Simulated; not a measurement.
Set up this calculation, as the native input.

| Quantity | Value |
| --- | --- |
| Task | band structure |
| Functional | PBEsol |
| Potentials or basis | built-in PAW |
| Cutoff | 420 eV (not typed: the program's choice for these potentials) |
| k mesh | 7 × 7 × 2 |
| Occupations | fermi-dirac, width 0.05 eV |
| Spin | no spin polarisation |
| Path | [["G", "X", "M", "G", "Z", "R", "A", "Z"], ["X", "R"], ["M", "A"]] |
| Points for each segment of the path | 10 |

Bi2S2O:

```xyz
10
Lattice="3.9541 0.0000 0.0000 0.0000 3.9541 0.0000 0.0000 0.0000 14.0506" Properties=species:S:1:pos:R:3 pbc="T T T"
Bi    0.0000    1.9771    5.7735
Bi    1.9771    0.0000    8.2771
Bi    1.9771    0.0000    1.8758
Bi    0.0000    1.9771   12.1748
S     1.9771    0.0000    4.3910
S     0.0000    1.9771    9.6596
S     0.0000    1.9771    1.4850
S     1.9771    0.0000   12.5656
O     1.9771    1.9771    7.0253
O     0.0000    0.0000    7.0253
```

The cell comes from a database or a generator and needn't be the stable form of this composition.

The input as run:

input.yaml

```yaml
crystal:
  lattice:
    - [3.95410139, 0.0, 0.0]
    - [0.0, 3.95410139, 0.0]
    - [0.0, 0.0, 14.05057958]
  atoms:
    - { symbol: Bi, position: [0.0, 0.5, 0.41090686] }
    - { symbol: Bi, position: [0.5, 0.0, 0.58909314] }
    - { symbol: Bi, position: [0.5, 0.0, 0.13350417] }
    - { symbol: Bi, position: [0.0, 0.5, 0.86649583] }
    - { symbol: S, position: [0.5, 0.0, 0.31251248] }
    - { symbol: S, position: [0.0, 0.5, 0.68748752] }
    - { symbol: S, position: [0.0, 0.5, 0.10568659] }
    - { symbol: S, position: [0.5, 0.0, 0.89431341] }
    - { symbol: O, position: [0.5, 0.5, 0.5] }
    - { symbol: O, position: [0.0, 0.0, 0.5] }
hamiltonian:
  xc: pbesol
  pseudopotentials: { kind: paw }
kpoints:
  mp_grid: { grid: [7, 7, 2] }
  band_path:
    path:
      - [[0.0, 0.0, 0.0], [0.0, 0.5, 0.0], [0.5, 0.5, 0.0], [0.0, 0.0, 0.0], [0.0, 0.0, 0.5], [0.0, 0.5, 0.5], [0.5, 0.5, 0.5], [0.0, 0.0, 0.5]]
      - [[0.0, 0.5, 0.0], [0.0, 0.5, 0.5]]
      - [[0.5, 0.5, 0.0], [0.5, 0.5, 0.5]]
    npoints: 10
scf:
  occupations: { method: fermi_dirac, width: 0.05 }
  n_extra_bands: 25
output:
  forces: true
  stress: true
  eigenvalues: true
  fatbands: true
```

Potentials or basis: built-in PAW.

The run is started by

```sh
$ dft run input.yaml --threads 4 --pin off --max-ram 11264MiB --backend cpu --events-out ev --progress --plain --runs-dir out
```

Results of the run:

- Pressure: -1.4 GPa
- Largest force: 0.131 eV/Å
- Band gap on the k mesh: 1.09 eV, direct
- Band gap along the path: 0.93 eV, direct

Caveat: the k mesh misses the band edges, so the gap on the mesh is wider than the one along the path; spin-orbit coupling is left out, which as a rule narrows the gap of such compounds by several tenths of an eV; this functional lacks dispersion, which binds the layers, so the pressure and a relaxed spacing across them are unreliable; the PAW data sets come from PBE, with cores solved anew for the run's functional, which leaves a small shift of forces and pressure.

Wall time 19 s on 4 threads of AMD EPYC 7R43 64-Core Processor (Zen 3) (shared host), peak memory 1.1 GiB.
